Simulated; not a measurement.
Crystal: TiAs.

```
As Ti
1.0
     3.68019    0.00000    0.00000
    -1.84009    3.18714    0.00000
     0.00000    0.00000    6.02367
As Ti
2 2
Direct
  0.33333 0.66667 0.25000
  0.66667 0.33333 0.75000
  0.00000 0.00000 0.00000
  0.00000 0.00000 0.50000
```

The cell is a database's computed one.

Program: an electronic-structure code. Alike in all runs: task band structure; potentials or basis built-in PAW; cell as given; cutoff (eV) 420; smearing fermi-dirac 0.05 eV.

Task: Order these runs on this cell by their pressure, lowest first.
A. level BLYP; spin off; k mesh 8 × 8 × 5
B. level PBEsol; spin SOC, no magnetisation; k mesh 6 × 6 × 4
C. level revPBE; spin off; k mesh 8 × 8 × 5

Result: B (-3.6 GPa), C (3.1 GPa), A (6.6 GPa).

Caveats: the PAW data sets come from PBE, with cores solved anew for the run's functional, which leaves a small shift of forces and pressure.

Runs at the PBE level aren't shown here.

Run times: 3 timed runs behind this (inputs of 4 atoms) needed 7.5 to 87 s of wall time each, on one thread of Intel Xeon at 2.3 GHz. The hosts were shared, so the times are rough. The program was a development build.
